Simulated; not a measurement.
FePt3

Method: PBE, scalar-relativistic; collinear spin; PAW, 420 eV, Γ-centred 10×10×5 mesh, 0.05 eV Gaussian smearing. The datasets are the program's generated set soft_2.

```
CELL_PARAMETERS angstrom
3.89192 0.00000 0.00000
0.00000 3.91158 3.91158
0.00000 0.00000 7.82315
ATOMIC_POSITIONS crystal
Fe 0.00000 0.00000 0.00000
Pt 0.00000 0.50000 0.00000
Pt 0.50000 0.00000 0.25000
Pt 0.50000 0.50000 0.75000
Fe 0.00000 0.00000 0.50000
Pt 0.00000 0.50000 0.50000
Pt 0.50000 0.00000 0.75000
Pt 0.50000 0.50000 0.25000
```

The chain of runs began from a cell as deposited in COD, expanded in volume.

Magnetic state: antiferromagnetic, site spin moments Fe 3.31, -3.31 μB.

The cell has space group P4/mmm (read at 0.01 Å). In it the stress is 0.09, -0.05, -0.05, 0.00, 0.00, 0.00 GPa, so the shape isn't fully relaxed, and the largest force component 0.000 eV/Å. Each change below starts from this cell, without further relaxation. Stress is in GPa, positive in compression, in the order xx, yy, zz, yz, xz, xy; energies are counted from the cell above and are free energies with the smearing's entropy, which match forces and stress in a metal.

What happens when atom 1 (Fe) is moved by 0.12 Å along y?

The energy changes by 41.3 meV per cell, and the force on it along the shift is -0.694 eV/Å (−F/u = 5.78 eV/Å²). Stress: 0.35, 0.32, 0.22, 0.00, 0.00, 0.00.
```tsv
atom	Fx (eV/Å)	Fy	Fz
Fe1	0.000	-0.694	0.000
Pt2	0.000	0.143	0.171
Pt3	0.000	0.008	-0.008
Pt4	0.000	0.187	0.000
Fe5	0.000	0.087	0.000
Pt6	0.000	0.143	-0.171
Pt7	0.000	0.008	0.008
Pt8	0.000	0.118	0.000
```
In a harmonic crystal the energy would rise by −½F·u = ½ × 5.78 × 0.12² eV = 41.6 meV, which matches.

Spin–orbit coupling, which matters for such heavy elements, is left out. The run wasn't fully tested for a lower electronic state. Site moments are of spin, integrated over atomic spheres.

Run times: of two timed runs behind this (inputs of 8 atoms), the shorter took 1.7 min of wall time and the longer 5 min, on 4 threads of Arm Neoverse V2. Among them: PBE single point, 1.7 min. Launch command: `dft run input.yaml --threads 4 --pin off --max-ram 7168MiB --backend cpu --events-out ev --progress --plain --runs-dir out`. The hosts were shared, and the program was a development build.
